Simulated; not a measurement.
Write the native input for the program that does the following.

```yaml
Task: phonons
Functional: PBE
Dispersion: D4
Potentials_or_basis: all-electron LAPW, scalar-relativistic
Cutoff: 325 eV (chosen from the basis error)
Basis_error_allowed: 0.001 eV/atom
k_mesh: 7 × 7 × 7
Occupations: fermi-dirac, width 0.02 eV
Spin: collinear spin, program default start
Hubbard_terms: Ni d U = 6.2 eV
```

Crystal: ZnNi.

```
Zn Ni
1.0
     2.90830    0.00000    0.00000
     0.00000    2.90830    0.00000
     0.00000    0.00000    2.90830
Zn Ni
1 1
Direct
  0.50000 0.50000 0.50000
  0.00000 0.00000 0.00000
```

The input as run:

input.yaml

```yaml
crystal:
  lattice:
    - [2.9083, 0.0, 0.0]
    - [0.0, 2.9083, 0.0]
    - [0.0, 0.0, 2.9083]
  atoms:
    - { symbol: Zn, position: [0.5, 0.5, 0.5] }
    - { symbol: Ni, position: [0.0, 0.0, 0.0] }
kpoints:
  mp_grid: { grid: [7, 7, 7] }
scf:
  occupations: { method: fermi_dirac, width: 0.02 }
hamiltonian:
  xc: pbe
  dispersion: d4
  pseudopotentials: { kind: all_electron, lapw: { basis_error: 0.001 } }
  hubbard:
    sites: [{ species: Ni, l: d, u_eff: 6.2 }]
    double_counting: fll
    projectors: ortho-atomic
magnetization:
  spin_polarized: true
output: {}
phonons:
  method: fd
  supercell: [1, 1, 1]
```

Potentials or basis: all-electron LAPW, scalar-relativistic.

Run with:

```console
$ dft run input.yaml --threads 2 --pin off --max-ram 6144MiB --backend cpu --events-out ev --progress --plain --runs-dir out
```

Results of the run:

```yaml
Band_gap_on_the_k_mesh: none (metal or under the smearing width)
Net_moment: 0.19 μB per cell
Absolute_moment: 0.20 μB per cell
Site_moments: Zn +0.01; Ni +0.17 μB
Highest_phonon_frequency_at_Γ: 212 cm⁻¹
```

Caveat: the k mesh is thin for a metal, which can move the energy by tens of meV per atom; the magnetic state may not be the lowest; a metal's response needs a denser mesh; the program listed the state as in doubt; U is the effective U less J, on atomic orbitals that reach past the spheres; the U is typed as a test and isn't derived for this compound.

Run time: 67 s on 2 threads of Arm Neoverse V2, on a shared host, peak memory 0.44 GiB.
